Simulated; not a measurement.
# SrTiO3: superlattices, part 3 of 3

The question, for SrTiO3: the formation energy and gap of short-period superlattices.

DFT PBEsol, scalar-relativistic, plane waves, PAW. The steps go on from the part before.

## Step 12: Variant: occupations.width 0.2, chi_scale 0.0

input.yaml reads:

```yaml
crystal:
  lattice:
    - [3.8521075698, 0.0, 0.0]
    - [0.0, 3.8521075698, 0.0]
    - [0.0, 0.0, 15.37490886]
  atoms:
    - { symbol: Sr, position: [0.5, 0.5, 0.125] }
    - { symbol: Ti, position: [0.0, 0.0, -0.0027145635] }
    - { symbol: O, position: [0.5, 0.0, -0.0021952695] }
    - { symbol: O, position: [0.0, 0.5, -0.0021952695] }
    - { symbol: O, position: [0.0, 0.0, 0.125] }
    - { symbol: Cd, position: [0.5, 0.5, 0.375700877] }
    - { symbol: Ti, position: [0.0, 0.0, 0.2527145635] }
    - { symbol: O, position: [0.5, 0.0, 0.2521952695] }
    - { symbol: O, position: [0.0, 0.5, 0.2521952695] }
    - { symbol: O, position: [0.0, 0.0, 0.3761972365] }
    - { symbol: Cd, position: [0.5, 0.5, 0.625] }
    - { symbol: Ti, position: [0.0, 0.0, 0.5008693323] }
    - { symbol: O, position: [0.5, 0.0, 0.5007841118] }
    - { symbol: O, position: [0.0, 0.5, 0.5007841118] }
    - { symbol: O, position: [0.0, 0.0, 0.625] }
    - { symbol: Cd, position: [0.5, 0.5, 0.874299123] }
    - { symbol: Ti, position: [0.0, 0.0, 0.7491306677] }
    - { symbol: O, position: [0.5, 0.0, 0.7492158882] }
    - { symbol: O, position: [0.0, 0.5, 0.7492158882] }
    - { symbol: O, position: [0.0, 0.0, 0.8738027635] }
basis:
  ecutwfc: 420
kpoints:
  mp_grid: { grid: [10, 10, 4] }
hamiltonian:
  xc: pbesol
scf:
  occupations: { method: gaussian, width: 0.2 }
  initial_density: { chi_scale: 0.0 }
output:
  forces: true
  eigenvalues: true
  stress: true
```

Launch:

```sh
dft run input.yaml --threads 2 --pin off --max-ram 5120MiB --backend cpu --events-out ev --progress --plain --runs-dir out
```

Output (excerpt; [...] marks lines left out):

```text
Warning: RAYON_NUM_THREADS=2 ignored (pool sized by the plan → 2); use --threads N
[...]
Pseudopotentials: kind: paw
Pseudopotential: Sr, paw, valence charge 10, recommended cutoff 420 eV (normal), Sr.paw
Pseudopotential: Ti, paw, valence charge 12, recommended cutoff 420 eV (normal), Ti.paw
Pseudopotential: O, paw, valence charge 6, recommended cutoff 420 eV (normal), O.paw
Pseudopotential: Cd, paw, valence charge 20, recommended cutoff 420 eV (normal), Cd.paw
[...]
  atom   5  O      0.00000000    -0.00000000     0.00000000
  atom   6  Cd     0.00000000     0.00000000     0.00070237
  atom   7  Ti     0.00000000     0.00000000     0.00233584
  atom   8  O      0.00000000     0.00000000    -0.00015334
[...]
--- Stress (GPa, compression-positive) ---
       -0.003568       0.000000       0.000000
        0.000000      -0.003568       0.000000
        0.000000       0.000000      -0.012106
  P = ⅓ Tr σ = -0.0064 GPa (-0.064 kbar)
--- Band table (eV; the first three rows and the last of 63) ---
[...]
```

Run time: 94 s. Hardware: 2 threads of Intel Xeon Platinum 8259CL at 2.50GHz (Skylake/Cascade Lake), shared host; peak memory 1.4 GiB.

| run | ending | energy change | pressure (GPa) | gap (eV) | force (eV/Å) | cycles | time |
| --- | --- | --- | --- | --- | --- | --- | --- |
| step 10 | converged | 0 | 0.0 | 0.56 | 0.00 | - | 8.9 min |
| variant | converged | 0.0 meV/atom (σ→0) | 0.0 | 0.56 | 0.00 | 16 | 94 s |

Changing the smearing and start leaves the energy as it was (0.0 meV/atom).

From the relaxation run:

- formation energy (meV/atom): -2.1
- volume (Å³/atom): 11.41
- gap on the mesh (eV): 0.56

## Step 13: Results

This closing draws on all 3 parts.

| quantity | value |
| --- | --- |
| 1/3 superlattice along [001] | formation energy -2.1 meV/atom; volume 11.41 Å³/atom; gap on the mesh 0.56 eV |
| step 7, run with pseudopotentials.kind paw, pseudopotentials.source jth (against step 6) | refused |
| step 12, run with occupations.width 0.2, chi_scale 0.0 (against step 10) | 0.0 meV/atom |

What this shows: A negative formation energy favours this order over the separate end members. The gap on the mesh is 0.56 eV, against 1.85 eV in the parent. The starts' symmetry was kept, so distortions that break it were not tested. The final runs have no spin polarisation, so no magnetic state was tried and one may lie lower.

The gaps are Kohn-Sham values of a semilocal functional, not quasiparticle or optical gaps. Such gaps usually fall short of the measured ones.
